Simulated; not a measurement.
# TaC: the effect of functional

The system is TaC.

```xyz
2
Lattice="0.0000 2.2666 2.2666 2.2666 0.0000 2.2666 2.2666 2.2666 0.0000" Properties=species:S:1:pos:R:3 pbc="T T T"
Ta    0.0000    0.0000    0.0000
C     2.2666    2.2666    2.2666
```

The cell isn't the ideal one: volume scaled by 1.06.

Alike in all runs:

- Program: an electronic-structure code
- Task: single point
- Potentials or basis: all-electron LAPW, scalar-relativistic
- Cutoff: 316 eV (chosen from the basis error)
- Basis error allowed: 0.001 eV/atom
- k mesh: 10 × 10 × 10
- Occupations: fermi-dirac, width 0.05 eV
- Spin: no spin polarisation

```tsv
functional	pressure (GPa)
LDA	-24.4
PBEsol	-18.9
r2SCAN	?
```

What does the run with functional r2SCAN give?

Pressure -14.6 GPa.

Runs at the PBE level aren't shown here.

Timing: 3 timed runs behind this (inputs of 2 atoms) needed 12 to 17 s of wall time each, on one thread of Arm Neoverse V1. The hosts were shared, so the times are rough. The program was a development build.
